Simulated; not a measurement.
# Strain and the gap of HfNBr (Pmmn)

HfNBr (started from an entry of an open crystallographic database), relaxed with r2SCAN+rVV10. The symmetry is Pmmn (No. 59, orthorhombic); a = 3.559 Å, b = 4.099 Å, c = 8.638 Å in the conventional setting, 21.00 Å³ an atom. Around Hf lie 4 N at 2.12–2.13 Å and 2 Br at 2.73 Å; around Br lie 2 Hf at 2.73 Å; around N lie 4 Hf at 2.12–2.13 Å.

The axes x, y and z are those of this cell:
```xyz
6
Lattice="3.5587 0.0000 0.0000 0.0000 4.0987 0.0000 0.0000 0.0000 8.6378" Properties=species:S:1:pos:R:3 pbc="T T T"
Hf    0.0000    2.0494    0.8626
Hf    1.7793    0.0000    7.7752
Br    1.7793    2.0494    2.9328
Br    0.0000    0.0000    5.7050
N     1.7793    2.0494    8.3324
N     0.0000    0.0000    0.3054
```

Unstrained: With PBE the gap is 2.118 eV and direct, at Γ. The lowest empty level at Z lies only 0 meV higher, so the place of the conduction bottom isn't settled. With r2SCAN the gap is 2.523 eV and direct, at Γ. The lowest empty level at Z lies only 0 meV higher, so the place of the conduction bottom isn't settled. HSE06 gives a direct gap of 3.233 eV at Γ. The lowest empty level at Z lies only 0 meV higher, so the place of the conduction bottom isn't settled. Meshes: PBE 8×6×4, r2SCAN 8×6×4, HSE06 4×4×2. Strains are changes of length per length. After each strain the atoms were relaxed again with r2SCAN+rVV10 in this cell and within any symmetry left, so distortions that break it or need a larger cell weren't tested; points keep the names that they have in the unstrained zone. No spin polarisation and no zero-point or thermal motion.

Changes of the least gap in eV (an overlap counts as a negative gap):

| strain | volume change (%) | space group | PBE | r2SCAN | HSE06 |
| --- | --- | --- | --- | --- | --- |
| isotropic +5.99 % on every length | +19.1 | Pmmn | -0.471 | -0.489 | -0.546 |
| uniaxial -5.83 % along y | -5.8 | Pmmn | +0.477 | +0.504 | +0.540 |
| epitaxial -4.84 % in the xy plane, free normal strain +4.07 % | -5.8 | Pmmn | +0.527 | +0.535 | +0.588 |

Isotropic +5.99 % on every length. HSE06: the gap goes from 3.233 to 2.687 eV (-0.546 eV). Stress change with PBE, compression positive: xx -11.16, yy -10.77, zz -1.85 GPa. For HSE06, dE_g/d ln V = -3.1 eV over this step.

Uniaxial -5.83 % along y, other directions held. HSE06: the gap goes from 3.233 to 3.773 eV (+0.540 eV). Stress change with PBE, compression positive: xx +4.14, yy +11.07, zz +1.55 GPa.

Epitaxial -4.84 % in the xy plane, free normal strain +4.07 %. HSE06: the gap goes from 3.233 to 3.822 eV (+0.588 eV). Stress change with PBE, compression positive: xx +11.95, yy +11.89, zz +0.55 GPa.

Spin-orbit coupling is left out, which matters wherever the heavy atoms make up the band edges.

The meshes of the hybrids are coarse, so their gaps aren't converged to the digits shown.

Wall time of the runs with 6 atoms in the input: PBE single point (4 runs), 5.7 to 9.3 s each; r2SCAN single point (4 runs), 14 to 19 s each; HSE06 single point (4 runs), 71 to 90 s each. They ran on 4 threads of Arm Neoverse V1. Launch command: `dft run input.yaml --threads 4 --pin off --max-ram 4608MiB --backend cpu --events-out ev --progress --plain --runs-dir out`. Each time covers all that its run computed. The hosts were shared with other jobs. The program was a development build.
